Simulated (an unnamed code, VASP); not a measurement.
# GaSb in two plane-wave programs, part 3 of 5

Aim: how closely do two programs agree when they are given the same cell, functional and k mesh? Of the first pair: The structure shown is the end of the unnamed-code relaxation below.

VASP 6.6.1 and the unnamed code.

So far: Set-up; the unnamed code: relaxation, r2SCAN; VASP: single point, r2SCAN, cell relaxed in part, pair 1.

**3. VASP: single point, r2SCAN, cell relaxed in part, pair 1 (continued)**

Level of this step: r2SCAN; plane waves and PAW (Ga_d, Sb) (VASP).

Numbers of over 12 decimals in the logs are rounded to 6 here.

OUTCAR, selected parts (step 3):

```text
ion  position               nearest neighbor table
   1  0.998  0.998  0.998-   2 2.61   2 2.61   2 2.61   2 2.65
   2  0.752  0.752  0.752-   1 2.61   1 2.61   1 2.61   1 2.65

  LATTYP: Found a trigonal (rhomboedric) cell.
 ALAT       =     4.3343481957
 COS(alpha) =     0.5288917446

 Subroutine GETGRP returns: Found  6 space group operations
 (whereof  6 operations were pure point group operations)

The static configuration has the point symmetry C_3v.

   k-points           NKPTS =   1728   k-points in BZ     NKDIM =   1728   number of bands    NBANDS=     15

   dimension x,y,z NGX =    36 NGY =   36 NGZ =   36
   dimension x,y,z NGXF=    72 NGYF=   72 NGZF=   72

   ENCUT  =  550.0 eV  40.42 Ry    6.36 a.u.   8.29  8.29  8.29*2*pi/ulx,y,z

   NELECT =      18.0000    total number of electrons

 k-points in reciprocal lattice and weights: Points of the shifted mesh
   0.04166667  0.04166667  0.04166667       0.001
   0.04166667  0.04166667  0.12500000       0.001
   0.04166667  0.04166667  0.20833333       0.001
   0.04166667  0.04166667  0.29166667       0.001
   0.04166667  0.04166667  0.37500000       0.001
   0.04166667  0.04166667  0.45833333       0.001
   0.04166667  0.04166667  0.54166667       0.001
   0.04166667  0.04166667  0.62500000       0.001
   0.04166667  0.04166667  0.70833333       0.001
[...]
0.95833333  0.95833333  0.87500000       0.001
   0.95833333  0.95833333  0.95833333       0.001

 average (electrostatic) potential at core
       1 -70.1870       2 -92.4019

 E-fermi :   5.5622

 k-point     1 :       0.0417    0.0417    0.0417
  band No.  band energies     occupation
    ...
      5     -10.4105      2.00000
      6      -7.1028      2.00000
      7       4.3597      2.00000
      8       5.2120      2.00000
      9       5.2120      2.00000
     10       6.1618      0.00000
     11       7.9695      0.00000
     12       8.2479      0.00000
     13       8.2479      0.00000
     14      11.6324      0.00000
    ...

 k-point     2 :       0.0417    0.0417    0.1250
  band No.  band energies     occupation
    ...
      5     -10.4105      2.00000
      6      -6.9972      2.00000
      7       3.5375      2.00000
      8       4.5557      2.00000
      9       5.1286      2.00000
     10       6.6868      0.00000
     11       8.3119      0.00000
     12       8.3544      0.00000
     13       8.7291      0.00000
     14      12.1639      0.00000
    ...

 k-point     3 :       0.0417    0.0417    0.2083
  band No.  band energies     occupation
    ...
      5     -10.4109      2.00000
      6      -6.7350      2.00000
      7       2.1745      2.00000
      8       4.0475      2.00000
      9       4.8185      2.00000
     10       6.6426      0.00000
     11       8.7093      0.00000
     12       8.8121      0.00000
     13       9.8464      0.00000
     14      12.8062      0.00000
    ...

  Total        0.9943372      0.9943372      0.9943372     -0.4819274     -0.4819274     -0.4819274
  in kB       28.9502519     28.9502519     28.9502519    -14.0313769    -14.0313769    -14.0313769
  external PRESSURE =      28.9502519 kB  Pullay stress =       0.0000000 kB

  energy-cutoff  :      550.00
  volume of cell :       55.03
      direct lattice vectors                 reciprocal lattice vectors
     0.089216950  3.064197662  3.064197662    -0.170479940  0.165656693  0.165656693
     3.064197662  0.089216950  3.064197662     0.165656693 -0.170479940  0.165656693
     3.064197662  3.064197662  0.089216950     0.165656693  0.165656693 -0.170479940

 POSITION                                       TOTAL-FORCE (eV/Angst)
 -----------------------------------------------------------------------------------
      6.20444      6.20444      6.20444        -0.002166     -0.002166     -0.002166
      4.67638      4.67638      4.67638         0.002166      0.002166      0.002166
 -----------------------------------------------------------------------------------
    total drift:                               -0.002882     -0.002882     -0.002882

  FREE ENERGIE OF THE ION-ELECTRON SYSTEM (eV)
  ---------------------------------------------------
  free  energy   TOTEN  =       -37.5620326622 eV

  energy  without entropy=      -37.5620326622  energy(sigma->0) =      -37.56203266

 total charge
# of ion       s       p       d       tot
------------------------------------------
    1        0.876   0.806   9.969  11.651
    2        1.103   1.384   0.032   2.518
--------------------------------------------------
tot          1.978   2.190  10.001  14.169

[... 3 further parts left out ...]
```

The run ends at a pressure of 2.90 GPa, with forces up to 0.0038 eV/Å.

**4. Differences**

Known differences besides the potentials themselves: VASP keeps PBE cores, the unnamed code makes them for the functional; the data sets hold 28 valence electrons in the unnamed code (on its PAW soft_1 files) and 18 in VASP; the cutoff is 500 eV in the unnamed code and 550 eV in VASP; the unnamed code's pressure holds a Pulay correction, VASP's none. Total energies have different zeros and are not compared.

Both answers:

| quantity | unnamed code | VASP | difference |
| --- | --- | --- | --- |
| pressure (GPa) | 2.82 | 2.90 | -0.07 |
| gap on the k mesh (eV) | 0.718 | 0.700 | +0.018 |

The largest component of a force difference here is 2 meV/Å. A gap on the mesh is an upper bound, since the band edges may lie between its points.

**5. The unnamed code: relaxation, r2SCAN**

The two programs are compared at the cell with which this relaxation starts, whose forces are those of its first step. The cell compared in this pair holds 55.65 Å³, against 55.03 Å³ for the pair before.

The structure compared here is the start of the unnamed-code relaxation; VASP solves that cell, so the two are compared at the walk's first step.

File input.yaml:

```yaml
crystal:
  lattice:
    - [0.0496658683, 3.0553164841, 3.0553164841]
    - [3.0553164841, 0.0496658683, 3.0553164841]
    - [3.0553164841, 3.0553164841, 0.0496658683]
  atoms:
    - { symbol: Ga, position: [-0.0006597016, -0.0006597016, -0.0006597016] }
    - { symbol: Sb, position: [0.7506597016, 0.7506597016, 0.7506597016] }
  conventional_axes: [[-1, 1, 0], [0, -1, 1], [1, 1, 1]]
kpoints:
  mp_grid: { grid: [12, 12, 12], shift: [0.5, 0.5, 0.5] }
hamiltonian:
  xc: r2scan
  pseudopotentials: { kind: paw, paw: { folder: soft_1 } }
scf:
  occupations: { method: gaussian, width: 0.02 }
output:
  forces: true
  stress: true
  eigenvalues: true
relax:
  adjacent_minimum: "off"
  f_tol: 0.001
  max_steps: 60
  cell: { stress_tol: 0.01, fix: [a, b, angles] }
```

Launch:

```console
> dft run input.yaml --threads 4 --pin off --max-ram 10240MiB --backend cpu --events-out ev --progress --plain --runs-dir out
```

Output:

```text
[...]
Crystal: 2 atoms, lattice volume = 55.652 Å³
Basis set: ecut = 500 eV, 1417 PW (Γ), exchange–correlation on 128×128×128 points (64 copies of the dense FFT grid, shifted against one another)
Bands: 18, of which v1, the nominal top of the filled ones, is band 14 counted from 1 (13 counted from 0)
Symmetry: 6 space group operations
[...]
k-point 181: bands = [... 10 lower, -2.4200, 1.2525, 6.2005, 6.7406, 9.5974, 11.9917, 12.3468, 15.3599]
--- Relaxed structure (4 steps of the walk, 4 accepted, 1 SCFs on fresh bases) ---
[...]
cell:  # Å, volume = 55.9048 Å³
    - [0.059002, 3.064653, 3.064653]
    - [3.064653, 0.059002, 3.064653]
    - [3.064653, 3.064653, 0.059002]
  atoms:
    - { symbol: Ga, position: [-0.00137057, -0.00137057, -0.00137057] }
    - { symbol: Sb, position: [0.751371, 0.751371, 0.751371] }
[key lines of the parts left out:]
SCF converged after 6 iterations
Free energy (F): -10289.921691 eV
Fermi energy:    8.401890 eV
P = ⅓ Tr σ = 1.8087 GPa (18.087 kbar)
```

Elapsed: 19 s, on 4 threads of AMD EPYC 9B45 (Zen 5), shared host; peak memory 0.73 GiB.

(Continued in part 4 of 5.)

[Lines on the potential files, build, host, timing and source positions are cut from VASP's logs without a mark.]

[Logs are printed without paths, hosts, clocks, repeated set-up lines and the standing remarks that a program may print on its own settings, such as how far it seeks lower states.]

[Hosts, paths, dates, database ids (printed as entryN), source tags and the programs' standing remarks are cut or masked in the printed files.]

[VASP runs that did not converge can be left out without a line of their own.]
